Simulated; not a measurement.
**Ir: the cell at several levels of theory**

Cell and atoms of the published phase of Ir (Fm-3m) are relaxed in turn with PBE and r2SCAN.

The COD entry's cell or inner coordinates are ideal or old and differ from later refinements, so a difference from it is no clean test against experiment.

Code: an electronic-structure code. PAW datasets, plane waves, zero pressure. (Simulation; spin polarisation is off.)

3 further runs of the same task are left out: 3 set aside as unsound or not needed.

**Measured values to compare with.**

Iridium (fcc metal, Fm-3m): electronic spectra and dielectric response

Iridium is a face-centred cubic metal held together largely by a broad, partly filled 5d band that crosses the Fermi level, so its low-energy optical response joins free-carrier and interband parts. Reflectivity of a sputtered polycrystalline film on oxidised silicon at room temperature, analysed by Kramers–Kronig transformation and Drude–Lorentz fitting, gives a bound-charge dielectric constant at zero frequency of 48 ± 10 [3]. This excludes the Drude term and corresponds to the interband part of a calculated response. Because the crystal is cubic, the film gives the same optical information as a single crystal [3]. The interband absorption peaks include those at 1.0, 1.9, 3.1 and 4.2 eV; they are assigned to transitions from occupied to empty 5d bands with the help of a calculated density of states [3].

Valence-band photoemission on iridium powder places the d-band centre at −3.99 eV relative to the Fermi level [4]. The spectrum samples occupied states only, so a centre taken over the whole d band would lie higher.

The empty 5d states appear at the L₃ edge. The fitted white-line maximum of a powder at room temperature is at 11218.1 ± 0.1 eV [1], while the first derivative for a metal foil gives a threshold of 11215.8 eV [2]. The two mark different points of the edge and need not coincide.

For the metallic component of the 4f₇/₂ and 4f₅/₂ core levels, photoemission gives about 61.0 and 64.0 eV in an anodised Ir(Ni) film on glassy carbon [5], and 60.8 and 63.8 eV in a partly oxidised film grown by atomic layer deposition on NiO/Ni/ZrO₂/n-Si [6]. The spin-orbit splitting is 3.0 eV in both.

Sources

[1] "Spin-Orbit Coupling in Iridium-Based 5d Compounds Probed by X-ray Absorption Spectroscopy" (2012, arXiv:1205.6540)
[2] "Iridium Single Atoms to Nanoparticles: Nurturing the Local Synergy with Cobalt‐Oxide Supported Palladium Nanoparticles for Oxygen Reduction Reaction" (2024, doi:10.1002/advs.202404076)
[3] "Dielectric constants of Ir, Ru, Pt, and IrO2: Contributions from bound charges" (2006, arXiv:cond-mat/0607027)
[4] "Sub-10-nm-sized Au@AuxIr1−x metal-core/alloy-shell nanoparticles as highly durable catalysts for acidic water splitting" (2024, doi:10.1093/nsr/nwae056)
[5] "Oxygen Evolution Reaction at IrO2/Ir(Ni) Film Electrodes Prepared by Galvanic Replacement and Anodization: Effect of Precursor Ni Film Thickness" (2019, doi:10.3390/molecules24112095)
[6] "Atomically dispersed iridium catalysts on silicon photoanode for efficient photoelectrochemical water splitting" (2023, doi:10.1038/s41467-023-36335-0)

Compared below:

A printed reference work, data compilation reports, for a bulk crystal of Ir at 299.15 K: lattice constant a 3.8394 Å.

The results are compared with them further down.

## (1) The structure to begin with

This is the cell as the run starts from it, not yet at rest; its lengths are not the crystal's.

The symmetry is Fm-3m (No. 225, cubic); a = 3.831 Å in the conventional setting, 14.06 Å³ an atom. Near Ir stand 12 Ir at 2.71 Å.

As a file:

```
Ir
1.0
     0.00000    1.91560    1.91560
     1.91560    0.00000    1.91560
     1.91560    1.91560    0.00000
Ir
1
Cartesian
  0.0000 0.0000 0.0000
```

## (2) Relaxation with PBE

Contents of input.yaml:

```yaml
crystal:
  lattice:
    - [0.0, 1.9156, 1.9156]
    - [1.9156, 0.0, 1.9156]
    - [1.9156, 1.9156, 0.0]
  atoms:
    - { symbol: Ir, position: [0.0, 0.0, 0.0] }
kpoints:
  mp_grid: { grid: [10, 10, 10] }
hamiltonian:
  xc: pbe
scf:
  occupations: { method: fermi_dirac, width: 0.02 }
relax:
  f_tol: 0.005
  cell: {}
```

On the command line:

```console
> dft run input.yaml --threads 1 --pin off --max-ram 2304MiB --backend cpu --events-out ev --progress --plain --runs-dir out
```

Output:

```text
Warning: RAYON_NUM_THREADS=1 ignored (pool sized by the plan → 1); use --threads N
Engine: dft, aarch64-unknown-linux-gnu
Pseudopotentials: kind: paw
Pseudopotential: Ir, paw, valence charge 17, recommended cutoff 420 eV (normal), Ir.paw
Functional definition: PBE
  parameter kappa = 0.804
  parameter beta = 0.06672455060314922
  exchange = pbe_x(kappa = kappa, mu = beta*pi^2/3)
  correlation = pbe_c(beta = beta)
Crystal: 1 atoms, lattice volume = 14.059 Å³
Basis set: ecut = 420 eV, 283 PW (Γ), exchange–correlation on 40×40×40 points (8 copies of the dense FFT grid, shifted against one another)
Bands: 13, of which v1, the nominal top of the filled ones, is band 9 counted from 1 (8 counted from 0)
Symmetry: 48 space group operations
Space group: Fm-3m (ITA 225), of the structure as read, at distance tolerance 2.4e-5 Å
k-points: 47 of 1000
Non-local potential: Ir, projectors of the file, l = 0: 3, l = 1: 2, l = 2: 2, l = 3: 1
PAW form: soft (Blöchl's): semilocal exchange-correlation on the pseudo side does not see the compensation charge
PAW one-centre angular grid: Ir, 590 points (default); XC on 64 Gauss nodes
Initial density: superposition of atomic densities (neutral atoms: chi_scale 0, normalization atom), corrected by the library's trained network
Initial wavefunctions: pseudopotential atomic-orbital guess
Functional: x = pbe(κ = 0.804, μ = 0.2195149727645171), c = pbe(β = 0.06672455060314922)
SCF iter   1: F=—  HF=-11935.298027 eV  |F-HF|=—  |Δ(HF+E_count)|=         —  Δρ=5.16e-3  dr2=5.19e-4  ethr=1.77e-3  ⟨swp⟩=5.8  Hψ=3167  notcnv=0
preconditioner: auto → none  [metal: Δε(μ)=0.019 eV  Ē_g=14.326 eV  σ=0.020 eV  W_gap=0.23  n_scr=0 (ndim 8)  ℏωp=29.7 eV  f_vac=0.000  D(μ)=1.60/eV (n_scr^D=14)]
SCF iter   2: F=—  HF=-11935.298664 eV  |F-HF|=—  |Δ(HF+E_count)|=   6.37e-4  Δρ=2.50e-3  dr2=1.18e-4  ethr=3.05e-6  ⟨swp⟩=2.1  Hψ=1371  notcnv=0  defer=14
SCF iter   3: F=—  HF=-11935.298947 eV  |F-HF|=—  |Δ(HF+E_count)|=   2.83e-4  Δρ=4.36e-4  dr2=2.03e-5  ethr=6.95e-7  ⟨swp⟩=2.0  Hψ=817  notcnv=0  defer=14
SCF iter   4: F=—  HF=-11935.298944 eV  |F-HF|=—  |Δ(HF+E_count)|=   3.16e-6  Δρ=9.82e-5  dr2=6.03e-7  ethr=1.20e-7  ⟨swp⟩=2.3  Hψ=850  notcnv=0  defer=14
iter 5 did not close the SCF: its close was put off for the readings that it lacked (scf_convergence_deferred on its scf_iter line)
SCF iter   5: F=-11935.298944 eV  HF=-11935.298944 eV  |F-HF|=5.87e-9  |Δ(HF+E_count)|=   1.73e-7  Δρ=1.80e-5  dr2=1.13e-8  ethr=3.54e-9  ⟨swp⟩=2.3  Hψ=796  notcnv=0  defer=14
SCF iter   6: F=-11935.298944 eV  HF=-11935.298944 eV  |F-HF|=1.64e-10  |Δ(HF+E_count)|=   6.88e-9  Δρ=2.01e-6  dr2=3.31e-10  ethr=6.64e-11  ⟨swp⟩=2.0  Hψ=1862  notcnv=0
SCF 1 converged in 6 iterations: F = -11935.298944 eV  dr2 = 3.31e-10
relax step   1: F+E_penalty+E_count = -11935.29894387 eV  Δ(F+E_penalty+E_count) = +0.000e0 eV  max|allowed force component| = 0.000e0 eV/Å  Δτ_max = 0.0000 Å  P = +11.590 GPa  Ω = 14.059 Å³  (6 SCF iters, dr2 threshold 1.00e-7 eV, accepted)
Crystal: 1 atoms, lattice volume = 15.269 Å³
Basis set: ecut = 420 eV, 307 PW (Γ), exchange–correlation on 40×40×40 points (8 copies of the dense FFT grid, shifted against one another)
Initial density: handed on by an earlier stage of this run
Initial wavefunctions: those handed on with the density
iter 1 solved again at ethr=8.25e-6 eV; its pass at ethr=3.10e-3 eV (dr2=1.40e-3 eV) is discarded
SCF iter   1: F=—  HF=-11935.273829 eV  |F-HF|=—  |Δ(HF+E_count)|=         —  Δρ=3.82e-3  dr2=1.44e-3  ethr=8.25e-6  ⟨swp⟩=1.3  Hψ=4213  notcnv=0
preconditioner: auto → none  [metal: Δε(μ)=0.010 eV  Ē_g=13.363 eV  σ=0.020 eV  W_gap=0.12  n_scr=8 (ndim 8)  ℏωp=28.5 eV  f_vac=0.000  D(μ)=1.70/eV (n_scr^D=14)]
SCF iter   2: F=—  HF=-11935.273644 eV  |F-HF|=—  |Δ(HF+E_count)|=   1.85e-4  Δρ=1.61e-3  dr2=1.06e-4  ethr=8.25e-6  ⟨swp⟩=2.0  Hψ=984  notcnv=0
SCF iter   3: F=—  HF=-11935.273690 eV  |F-HF|=—  |Δ(HF+E_count)|=   4.62e-5  Δρ=7.35e-4  dr2=2.19e-5  ethr=6.26e-7  ⟨swp⟩=1.3  Hψ=731  notcnv=0
SCF iter   4: F=—  HF=-11935.273706 eV  |F-HF|=—  |Δ(HF+E_count)|=   1.59e-5  Δρ=3.59e-5  dr2=5.68e-8  ethr=5.88e-10  ⟨swp⟩=3.8  Hψ=2456  notcnv=0
SCF iter   5: F=-11935.273706 eV  HF=-11935.273706 eV  |F-HF|=8.91e-11  |Δ(HF+E_count)|=   1.41e-8  Δρ=2.08e-6  dr2=1.72e-10  ethr=3.34e-10  ⟨swp⟩=1.8  Hψ=1928  notcnv=0
SCF 2 converged in 5 iterations: F = -11935.273706 eV  dr2 = 1.72e-10
relax step   2: F+E_penalty+E_count = -11935.27370631 eV  Δ(F+E_penalty+E_count) = +2.524e-2 eV  max|allowed force component| = 0.000e0 eV/Å  Δτ_max = 0.0000 Å  P = -15.794 GPa  Ω = 15.269 Å³  energy of the carried Pulay correction = -6.558e-4 eV  (5 SCF iters, dr2 threshold 1.00e-7 eV, rejected (line search))
Crystal: 1 atoms, lattice volume = 14.547 Å³
iter 1 solved again at ethr=4.44e-6 eV; its pass at ethr=3.10e-3 eV (dr2=7.54e-4 eV) is discarded
SCF iter   1: F=—  HF=-11935.313999 eV  |F-HF|=—  |Δ(HF+E_count)|=         —  Δρ=2.32e-3  dr2=5.09e-4  ethr=4.44e-6  ⟨swp⟩=1.4  Hψ=4297  notcnv=0
preconditioner: auto → none  [metal: Δε(μ)=0.022 eV  Ē_g=13.914 eV  σ=0.020 eV  W_gap=0.27  n_scr=0 (ndim 8)  ℏωp=29.2 eV  f_vac=0.000  D(μ)=1.62/eV (n_scr^D=14)]
SCF iter   2: F=—  HF=-11935.313905 eV  |F-HF|=—  |Δ(HF+E_count)|=   9.47e-5  Δρ=9.29e-4  dr2=3.23e-5  ethr=3.00e-6  ⟨swp⟩=2.1  Hψ=862  notcnv=0
SCF iter   3: F=—  HF=-11935.313915 eV  |F-HF|=—  |Δ(HF+E_count)|=   1.01e-5  Δρ=4.27e-4  dr2=6.73e-6  ethr=1.90e-7  ⟨swp⟩=1.1  Hψ=656  notcnv=0
SCF iter   4: F=—  HF=-11935.313924 eV  |F-HF|=—  |Δ(HF+E_count)|=   9.36e-6  Δρ=1.85e-5  dr2=1.67e-8  ethr=3.96e-8  ⟨swp⟩=1.9  Hψ=745  notcnv=0
SCF iter   5: F=—  HF=-11935.313925 eV  |F-HF|=—  |Δ(HF+E_count)|=   1.10e-6  Δρ=1.83e-6  dr2=2.60e-10  ethr=9.84e-11  ⟨swp⟩=2.2  Hψ=982  notcnv=0
SCF iter   6: F=-11935.313925 eV  HF=-11935.313925 eV  |F-HF|=1.82e-12  |Δ(HF+E_count)|=  7.64e-11  Δρ=9.95e-8  dr2=4.60e-13  ethr=1.00e-12  ⟨swp⟩=5.2  Hψ=2298  notcnv=0
SCF 3 converged in 6 iterations: F = -11935.313925 eV  dr2 = 4.60e-13
relax step   3: F+E_penalty+E_count = -11935.31392506 eV  Δ(F+E_penalty+E_count) = -1.498e-2 eV  max|allowed force component| = 0.000e0 eV/Å  Δτ_max = 0.0000 Å  P = -1.141 GPa  Ω = 14.547 Å³  energy of the carried Pulay correction = -2.711e-4 eV  (6 SCF iters, accepted)
Crystal: 1 atoms, lattice volume = 14.501 Å³
iter 1 solved again at ethr=8.58e-9 eV; its pass at ethr=3.10e-3 eV (dr2=1.46e-6 eV) is discarded
SCF iter   1: F=—  HF=-11935.314121 eV  |F-HF|=—  |Δ(HF+E_count)|=         —  Δρ=1.41e-4  dr2=1.73e-6  ethr=8.58e-9  ⟨swp⟩=2.1  Hψ=3996  notcnv=0
preconditioner: auto → none  [metal: Δε(μ)=0.022 eV  Ē_g=13.954 eV  σ=0.020 eV  W_gap=0.26  n_scr=0 (ndim 8)  ℏωp=29.3 eV  f_vac=0.000  D(μ)=1.62/eV (n_scr^D=14)]
SCF iter   2: F=—  HF=-11935.314121 eV  |F-HF|=—  |Δ(HF+E_count)|=   5.52e-7  Δρ=6.04e-5  dr2=1.36e-7  ethr=8.58e-9  ⟨swp⟩=2.1  Hψ=847  notcnv=0
SCF iter   3: F=-11935.314121 eV  HF=-11935.314121 eV  |F-HF|=2.02e-8  |Δ(HF+E_count)|=   6.93e-8  Δρ=2.61e-5  dr2=2.55e-8  ethr=5.88e-10  ⟨swp⟩=3.3  Hψ=1627  notcnv=0
SCF 4 converged in 3 iterations: F = -11935.314121 eV  dr2 = 2.55e-8
relax step   4: F+E_penalty+E_count = -11935.31412074 eV  Δ(F+E_penalty+E_count) = -1.957e-4 eV  max|allowed force component| = 0.000e0 eV/Å  Δτ_max = 0.0000 Å  P = -0.070 GPa  Ω = 14.501 Å³  energy of the carried Pulay correction = -2.464e-4 eV  (3 SCF iters, dr2 threshold 1.00e-7 eV, accepted)
Crystal: 1 atoms, lattice volume = 14.499 Å³
iter 1 solved again at ethr=2.94e-10 eV; its pass at ethr=3.10e-3 eV (dr2=4.99e-8 eV) is discarded
SCF iter   1: F=—  HF=-11935.314123 eV  |F-HF|=—  |Δ(HF+E_count)|=         —  Δρ=3.39e-5  dr2=5.09e-8  ethr=2.94e-10  ⟨swp⟩=2.1  Hψ=3910  notcnv=0
preconditioner: auto → none  [metal: Δε(μ)=0.022 eV  Ē_g=13.956 eV  σ=0.020 eV  W_gap=0.26  n_scr=0 (ndim 8)  ℏωp=29.3 eV  f_vac=0.000  D(μ)=1.62/eV (n_scr^D=14)]
SCF iter   2: F=-11935.314123 eV  HF=-11935.314123 eV  |F-HF|=9.01e-9  |Δ(HF+E_count)|=   3.25e-7  Δρ=1.71e-5  dr2=1.05e-8  ethr=7.12e-11  ⟨swp⟩=2.4  Hψ=2028  notcnv=0
SCF 5 converged in 2 iterations: F = -11935.314123 eV  dr2 = 1.05e-8
relax step   5: F+E_penalty+E_count = -11935.31412298 eV  Δ(F+E_penalty+E_count) = -2.239e-6 eV  max|allowed force component| = 0.000e0 eV/Å  Δτ_max = 0.0000 Å  P = +0.000 GPa  Ω = 14.499 Å³  energy of the carried Pulay correction = -2.448e-4 eV  (2 SCF iters, dr2 threshold 1.21e-8 eV, accepted)
Initial wavefunctions: pseudopotential atomic-orbital guess (no wavefunctions were taken with the density)
iter 1 solved again at ethr=2.38e-8 eV; its pass at ethr=3.10e-3 eV (dr2=4.05e-6 eV) is discarded
SCF iter   1: F=—  HF=-11935.314293 eV  |F-HF|=—  |Δ(HF+E_count)|=         —  Δρ=3.68e-4  dr2=5.96e-7  ethr=2.38e-8  ⟨swp⟩=3.0  Hψ=4904  notcnv=0
SCF iter   2: F=—  HF=-11935.314318 eV  |F-HF|=—  |Δ(HF+E_count)|=   2.55e-5  Δρ=1.84e-4  dr2=1.39e-7  ethr=3.51e-9  ⟨swp⟩=1.0  Hψ=611  notcnv=0
SCF iter   3: F=—  HF=-11935.314327 eV  |F-HF|=—  |Δ(HF+E_count)|=   8.55e-6  Δρ=1.05e-5  dr2=8.04e-9  ethr=8.16e-10  ⟨swp⟩=1.0  Hψ=624  notcnv=0
SCF iter   4: F=—  HF=-11935.314327 eV  |F-HF|=—  |Δ(HF+E_count)|=   1.13e-8  Δρ=2.15e-6  dr2=8.96e-11  ethr=4.73e-11  ⟨swp⟩=2.1  Hψ=875  notcnv=0
SCF iter   5: F=-11935.314327 eV  HF=-11935.314327 eV  |F-HF|=3.64e-12  |Δ(HF+E_count)|=  7.53e-10  Δρ=2.45e-7  dr2=1.87e-12  ethr=1.00e-12  ⟨swp⟩=5.0  Hψ=2191  notcnv=0
SCF 6 converged in 5 iterations: F = -11935.314327 eV  dr2 = 1.87e-12
relax step   6: F+E_penalty+E_count = -11935.31432685 eV  Δ(F+E_penalty+E_count) = -2.039e-4 eV  max|allowed force component| = 0.000e0 eV/Å  Δτ_max = 0.0000 Å  P = -0.029 GPa  Ω = 14.499 Å³  stress off target by 2.91e-2 GPa  SCF on the basis re-selected at this cell (its energy is not comparable with the rows above)  (5 SCF iters)
basis re-selected at this cell: Δ(F+E_penalty+E_count) = -2.039e-4 eV, ΔP = -0.029 GPa vs the last step (what re-selecting the basis moved, of the pressure what is left beyond the Pulay correction that the steps carried, after the strain that the cell walked since its last selection, with what the two solves' SCF thresholds leave and, on support functions, any second-order correction that the steps lacked; it is no measure of the basis error at this ecutwfc). This SCF's stress stands 2.91e-2 GPa from its target on what of the cell is left free (relax.cell.stress_tol is 5.00e-2 GPa) and its largest allowed force component is 0.00e0 eV/Å (relax.f_tol is 5.00e-3 eV/Å): within both
SCF converged after 5 iterations
Free energy (F): -11935.314327 eV
Harris-Foulkes:  -11935.314327 eV  (|F-HF|=3.64e-12)
Internal energy: -11935.312401 eV  (E = F + TS)
E sigma→0 (E₀):  -11935.313364 eV
Entropy (-TS):   -0.001926 eV (-1.926 meV/atom)
Fermi energy:    25.107931 eV
--- Per-component energies (eV) ---
  E_band       = -93.901336
  E_kinetic    = 622.417929
  E_local      = -1091.762014  (includes V_loc(G=0)·N_el)
  E_nonlocal   = 72.511562
  E_hartree    = 417.306447
  E_xc         = -267.840541
  E_vxc        = -299.926939  (∫ρ·V_xc dr)
  E_paw        = -9223.320657  (= ΣΔE_a)
  E_vpaw       = -231.754803  (= ΣTr[D̂ρ^β])
  E_aug_tail   = 0.000054  (compensation charges beyond the density's cutoff)
  E_ewald      = -2464.625179
  E_smearing   = -0.001926  (= −TS)
  E_closure    = 0.000000  (closes the sum)
  Σ components = -11935.314327   (vs F -11935.314327, Δ=0.00e0)
--- Forces (eV/Å), atoms counted from 1 ---
  atom   1  Ir    -0.00000000     0.00000000    -0.00000000
  max |Σ_I F_I| component: 1.07e-31 eV/Å
--- Stress (GPa, compression-positive) ---
       -0.029069      -0.000000       0.000000
        0.000000      -0.029069       0.000000
       -0.000000      -0.000000      -0.029069
  P = ⅓ Tr σ = -0.0291 GPa (-0.291 kbar)
--- Relaxed structure (5 steps of the walk, 4 accepted, 1 SCFs on fresh bases) ---
  F+E_penalty+E_count = -11935.31432685 eV   max|allowed force component| = 0.000e0 eV/Å   (the final SCF, on the basis selected at the relaxed cell)
  cell:  # Å, volume = 14.4986 Å³
    - [-3.3756839717933284e-34, 1.9353746386636463, 1.9353746386636463]
    - [1.9353746386636463, -1.2419969330183007e-34, 1.9353746386636463]
    - [1.9353746386636463, 1.9353746386636463, -1.5827499377181925e-33]
  atoms:
    - { symbol: Ir, position: [0.0, 0.0, 0.0] }
```

Wall time 3.1 s (1 thread of Arm Neoverse V1, shared host); peak memory 0.26 GiB.

The path of the relaxation:

| step | energy change (meV/atom) | largest force (eV/Å) | pressure (GPa) | volume (Å³/atom) |
| --- | --- | --- | --- | --- |
| 1 | 0.0 | 0.0000 | 11.59 | 14.059 |
| 2* | 25.2 | 0.0000 | -15.79 | 15.269 |
| 3 | -15.0 | 0.0000 | -1.14 | 14.547 |
| 4 | -15.2 | 0.0000 | -0.07 | 14.501 |
| 5 | -15.2 | 0.0000 | 0.00 | 14.499 |
| 6 | -15.4 | 0.0000 | -0.03 | 14.499 |

A star marks a trial step that the optimiser took back.

Step 6 solves the same cell on a plane-wave basis chosen anew, so the energy can jump there without a move.

The table lists every geometry solved, with passes on a fresh basis, whose energies don't compare exactly with the rows above.

```
                       before   after   change
                a (Å)   3.831   3.871  +1.03 %
     volume (Å³/atom)  14.059  14.499  +3.13 %
shortest distance (Å)   2.709   2.737  +1.03 %
          space group   Fm-3m   Fm-3m     same
```

[end of part 1 of 2]
